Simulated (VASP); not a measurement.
Crystal: YNiC2.

```
Y Ni C
1.0
     3.61052    0.00000    0.00000
     0.00000    2.24280    2.99123
     0.00000   -2.24280    2.99123
Y Ni C
1 1 2
Direct
  0.00000 0.00314 0.00314
  0.50000 0.61343 0.61343
  0.50000 0.15059 0.45584
  0.50000 0.45584 0.15059
```

The cell is a database's computed one.

Base run:

```yaml
Program: VASP 6.6.1
Functional: rSCAN
Potentials_or_basis: VASP PAW PBE potentials, release 64 (Y_sv, Ni, C)
Cutoff: 520 eV
k_mesh: 7 × 8 × 8
Occupations: fermi-dirac, width 0.05 eV
Spin: collinear spin, ferromagnetic start
Starting_moments: "[0.0, 1.0, 0.0, 0.0] μB"
```

Its results: pressure -0.7 GPa; net moment 0.00 μB per cell; largest force 0.190 eV/Å.

Q: The run is repeated on the same cell with these changes: functional from rSCAN to r2SCAN. What comes out?

A: Pressure 0.1 GPa; net moment 0.00 μB per cell; largest force 0.033 eV/Å.

Caveats: the PAW data sets were made with another functional, which shifts forces and pressure a little.

Wall time of the runs with 4 atoms in the input: r2SCAN band structure, 7.5 min; rSCAN band structure, 9.2 min. They ran on one MPI rank of Intel Xeon 6975P-C (Granite Rapids). The times give a sense of scale, and aren't a controlled comparison. The hosts were shared with other jobs.
